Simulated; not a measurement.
## Sn: one input, then a changed one

The cell is COD entry 1540069, as deposited and not checked against the literature; nothing was relaxed. The listed cell was then made from it by scaling, straining or moving an atom.

First run: DFT, PBE, all-electron LAPW, scalar-relativistic.

Command: `dft run input.yaml --threads 1 --pin off --max-ram 2048MiB --backend cpu --events-out ev --progress --plain --runs-dir out` The run took 16 s on 1 thread of Intel(R) Xeon(R) 6975P-C (Granite Rapids), with other jobs on the host, peak memory 0.56 GiB.

```yaml
crystal:
  lattice:
    - [-1.5789519386, 1.5789519386, 2.95938475]
    - [1.5789519386, -1.5789519386, 2.95938475]
    - [1.5789519386, 1.5789519386, -2.95938475]
  atoms:
    - { symbol: Sn, position: [0.0, 0.0, 0.0] }
kpoints:
  mp_grid: { grid: [18, 18, 18] }
scf:
  occupations: { method: fermi_dirac, width: 0.03 }
hamiltonian:
  xc: pbe
  pseudopotentials: { kind: all_electron, lapw: { basis_error: 0.001 } }
output:
  forces: true
  stress: true
  eigenvalues: true
```

Result: converged; pressure -1.45 GPa; no gap on the k mesh; 7 SCF iterations.

Spin–orbit coupling is left out, though it moves levels of the heavy atoms by tenths of an eV or more.

The input is then changed:

```diff
@@ -7,7 +7,7 @@
     - { symbol: Sn, position: [0.0, 0.0, 0.0] }
 kpoints:
-  mp_grid: { grid: [18, 18, 18] }
+  mp_grid: { grid: [14, 14, 14] }
 scf:
-  occupations: { method: fermi_dirac, width: 0.03 }
+  occupations: { method: gaussian, width: 0.1 }
 hamiltonian:
   xc: pbe
```

Task: Predict the outcome of the changed run.

Result: It converged; energy at zero smearing -2.8 meV/atom from the first run; pressure -1.47 GPa; no gap on the k mesh; 7 SCF iterations.
